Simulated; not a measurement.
Runs of the program on HgF. It takes space group I4/mmm (No. 139, tetragonal). Conventional cell: a = 3.660 Å, b = 3.660 Å, c = 10.900 Å, α = 90.00°, β = 90.00°, γ = 90.00°. Hg (site symmetry 4mm) is surrounded by 1 F at 2.31 Å and 1 Hg at 2.42 Å. Around F (site symmetry 4mm) lie 1 Hg at 2.31 Å.

| level | gap on the mesh (eV) | pressure (GPa) | relaxed volume (Å³/atom) |
| --- | --- | --- | --- |
| PBE+D3(BJ)-ATM | 1.76 | 0.0 | 19.35 |
| PBE+D4 | 1.73 | 0.0 | 19.22 |
| PBE | 2.10 | 0.0 | (a) |
| PBE+D3(BJ) | 1.73 | 0.0 | 19.22 |

Alike in all rows: task relaxation of cell and atoms; potentials or basis built-in PAW; no spin polarisation; cell relaxed; k mesh 10 × 10 × 10; cutoff (eV) 420; smearing fermi-dirac 0.05 eV.

Problem. Estimate the missing entries.

Solution. (a) 20.62.

Caveats: the plane-wave basis is chosen anew once the cell has moved, so the energies of steps on either side of that aren't comparable; spin-orbit coupling is left out, which moves the levels of the heavy elements.

A k mesh can miss the band edges, and the runs leave out spin-orbit coupling on Hg.

Time and hardware: 4 timed runs behind this (inputs of 4 atoms) took 79 s to 1.8 min of wall time each, on 2 threads of Arm Neoverse V1. For example: PBE+D3(BJ) cell relaxation, 79 s; PBE+D4 cell relaxation, 80 s; PBE cell relaxation, 1.8 min. This isn't a like-for-like benchmark. The hosts were shared with other jobs. The program was a development build.
